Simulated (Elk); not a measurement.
Here is an Elk 11.2.3 (patched build) calculation.

elk.in

```
tasks
  208

xctype
  3

rgkmax
  7.0

gmaxvr
  12.0

lmaxo
  7

nempty
  8

epspot
  1e-06

epsengy
  1e-05

maxscl
  120

stype
  3

swidth
  0.001837466

nkspolar
  4

lmaxi
  2

sppath
  './'

avec
  0.00000000000 4.28778857678 4.28778857678
  4.28778857678 0.00000000000 4.28778857678
  4.28778857678 4.28778857678 0.00000000000

atoms
  2
  'P.in'
  1
  0.7500000000 0.7500000000 0.7500000000   0.000 0.000 0.000
  'B.in'
  1
  0.0000000000 0.0000000000 0.0000000000   0.000 0.000 0.000

ngridk
  4 4 4
```

File P.in:

```
 'P'                                        : spsymb
 'phosphorus'                               : spname
  -15.0000                                  : spzn
   56461.71230                              : spmass
  0.516398E-06    1.9400    39.7177    400    : rminsp, rmt, rmaxsp, nrmt
   7                                        : nstsp
   1   0   1   2.00000  T                   : nsp, lsp, ksp, occsp, spcore
   2   0   1   2.00000  T
   2   1   1   2.00000  T
   2   1   2   4.00000  T
   3   0   1   2.00000  F
   3   1   1   1.00000  F
   3   1   2   2.00000  F
   1                                        : apword
    0.1500   0  F                           : apwe0, apwdm, apwve
   0                                        : nlx
  4    : nlorb
   0   2                                    : lorbl, lorbord
    0.1500   0  F                           : lorbe0, lorbdm, lorbve
    0.1500   1  F
   1   2                                    : lorbl, lorbord
    0.1500   0  F                           : lorbe0, lorbdm, lorbve
    0.1500   1  F
   0   2                                    : lorbl, lorbord
    0.1500   0  F                           : lorbe0, lorbdm, lorbve
   -0.5151   0  T
   2   2
    0.3000   0  F
    0.3000   1  F
```

File B.in:

```
 'B'                                        : spsymb
 'boron'                                    : spname
  -5.00000                                  : spzn
   19707.24742                              : spmass
  0.894427E-06    1.5900    45.4840    300    : rminsp, rmt, rmaxsp, nrmt
   3                                        : nstsp
   1   0   1   2.00000  T                   : nsp, lsp, ksp, occsp, spcore
   2   0   1   2.00000  F
   2   1   1   1.00000  F
   1                                        : apword
    0.1500   0  F                           : apwe0, apwdm, apwve
   0                                        : nlx
   2                                        : nlorb
   0   2                                    : lorbl, lorbord
    0.1500   0  F                           : lorbe0, lorbdm, lorbve
    0.1500   1  F
   1   2                                    : lorbl, lorbord
    0.1500   0  F                           : lorbe0, lorbdm, lorbve
    0.1500   1  F
```

Potentials or basis: APW+lo light.

Run with:

```sh
$ OMP_NUM_THREADS=2 elk
```

Predict the Born charges (mean of the diagonal).

P +0.54; B -0.54 e.

Born effective charge tensors (e):
atom 1, P
```
0.54 0.00 0.00
0.00 0.54 0.00
0.00 0.00 0.54
```
atom 2, B
```
-0.54  0.00  0.00
 0.00 -0.54  0.00
 0.00  0.00 -0.54
```

Caveat: the k mesh is coarse (spacing up to 0.60 Å⁻¹), so the values aren't converged; the basis is light, so values aren't converged; some core charge leaks from the spheres.

Cost: the Elk run behind this (2 atoms in its input) needed 2.1 min of wall time on 2 threads of Arm Neoverse V2. The host was shared, so the time is rough.
